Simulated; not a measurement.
## TiAu: which magnetic state is lowest?

These are results of DFT PBE, scalar-relativistic, plane waves, PAW, not measurements.

```xyz
4
Lattice="4.6151 0.0000 0.0000 0.0000 2.9552 0.0000 0.0000 0.0000 4.9475" Properties=species:S:1:pos:R:3 pbc="T T T"
Ti    1.1538    0.0000    4.0579
Ti    3.4613    0.0000    0.8896
Au    1.1538    1.4776    1.6035
Au    3.4613    1.4776    3.3440
```

```json
{
 "plane-wave cutoff": "420 eV",
 "Γ-centred k-mesh": "10×14×8",
 "occupation rule": "Gaussian smearing, 0.1 eV",
 "list of starting moments (μB, in atom order)": "1 1 0 0",
 "check for lower electronic states after the SCF": "off"
}
```

All runs keep this geometry, which isn't relaxed for the lowest state (largest force there 0.123 eV/Å, pressure 1.9 GPa; forces reach 0.28 eV/Å in another state) and needn't be a stable compound; relaxing each order can shift differences of a few meV. Signs run over the atoms with starting moments. A propagation vector, in units of the reciprocal vectors, doubles the cell, which takes an equally dense mesh. The large starts are 2.5 2.5 0 0 μB. The small starts are 0.5 0.5 0 0 μB. Site moments are spin moments in atom-centred spheres that scale with the neighbour distance. The states are those that the runs reached from these starts; a lower one can exist.

Question: Starts tried: no spin; ferromagnetic; large parallel starting moments; antiferromagnetic in the cell, signs +-; antiferromagnetic, doubled cell, propagation vector (0, 0, 1/2); antiferromagnetic, doubled cell, propagation vector (0, 1/2, 0); small parallel starting moments. Which state comes out lowest, and what are the moments?

Answer: The lowest state is ferromagnetic, reached from the start “ferromagnetic” and the start “large parallel starting moments” and the start “small parallel starting moments”, with site moments (μB) Ti +0.73 (×2).

```
                                                          start ends energy above lowest (meV/atom) site moments (μB) gap on mesh (eV) P (GPa)
                                                        no spin non-magnetic                            28.5                none over 0.05             metal      0.6
                                                  ferromagnetic ferromagnetic                            0.00                 Ti +0.73 (×2) metal      1.9
                                large parallel starting moments ferromagnetic                            0.00                 Ti +0.73 (×2) metal      1.9
                        antiferromagnetic in the cell, signs +-       non-magnetic                            28.5                none over 0.05             metal      0.6
antiferromagnetic, doubled cell, propagation vector (0, 0, 1/2) non-magnetic                            28.5                none over 0.05             metal      0.6
antiferromagnetic, doubled cell, propagation vector (0, 1/2, 0) antiferromagnetic                            4.93  Ti +0.57 (×2), Ti -0.57 (×2) metal      1.2
                                small parallel starting moments ferromagnetic                            0.00                 Ti +0.73 (×2) metal      1.9
```

Cost: 7 runs of about 21 core-minutes in all, on Arm Neoverse V1 (shared hosts).